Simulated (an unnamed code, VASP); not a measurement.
**HfS2, level by level in two programs**

```xyz
3
Lattice="3.6152 0.0000 0.0000 -1.8076 3.1309 0.0000 0.0000 0.0000 6.0149" Properties=species:S:1:pos:R:3 pbc="T T T"
Hf    0.0000    0.0000    0.0000
S     0.0000    2.0873    1.4198
S     1.8076    1.0436    4.5951
```

Change from the starting cell: volume scaled by 0.98.

Single points on this cell with VASP 6.6.1 and the unnamed code. Each row is one pair of runs. Alike in all rows: spin: off; k mesh: 8 × 8 × 5; smearing: fermi-dirac, width 0.05 eV; VASP's potentials, cutoff: VASP PAW PBE potentials, release 64 (Hf_pv, S), 520 eV.

```csv
level,"unnamed code's potentials, cutoff","gap on the k mesh at the Fermi level (eV), VASP","gap on the k mesh at the Fermi level (eV), the unnamed code","least direct gap on the mesh (eV), VASP","least direct gap on the mesh (eV), the unnamed code","pressure (GPa), VASP","pressure (GPa), the unnamed code"
PBE,"unnamed-code PAW, 420 eV",1.20,?,1.92,?,3.4,?
PBE,"PseudoDojo standard (PBE files), 789 eV",1.20,1.21,1.92,1.93,3.4,3.8
PBEsol,"unnamed-code PAW, 420 eV",1.11,1.09,1.84,1.82,0.0,0.4
```

Q: Fill in what the unnamed code gave in row 1.

A: gap on the k mesh at the Fermi level (eV): 1.18; least direct gap on the mesh (eV): 1.91; pressure (GPa): 3.9.

Caveats: spin-orbit coupling is left out, which moves the levels of the heavy elements (some rows); this functional lacks dispersion, which binds the layers, so the pressure and a relaxed spacing across them are unreliable (some rows); an odd mesh through Γ misses points on the zone boundary, where band edges often lie (VASP); the PAW data sets were made with another functional, which shifts forces and pressure a little (VASP); odd divisions of the mesh miss points on the zone boundary, where band edges often lie, so the gap on the mesh can be too wide (unnamed code); the PAW data sets come from PBE, with cores solved anew for the run's functional, which leaves a small shift of forces and pressure (unnamed code).

Wall times: PBE single point in the unnamed code (2 runs), 2.9 to 3.1 s each on 1 to 2 threads; PBEsol single point in the unnamed code, 4.5 s on one thread. They ran on various Arm Neoverse and Intel Xeon processors. The hosts were shared, and the unnamed code was a development build.
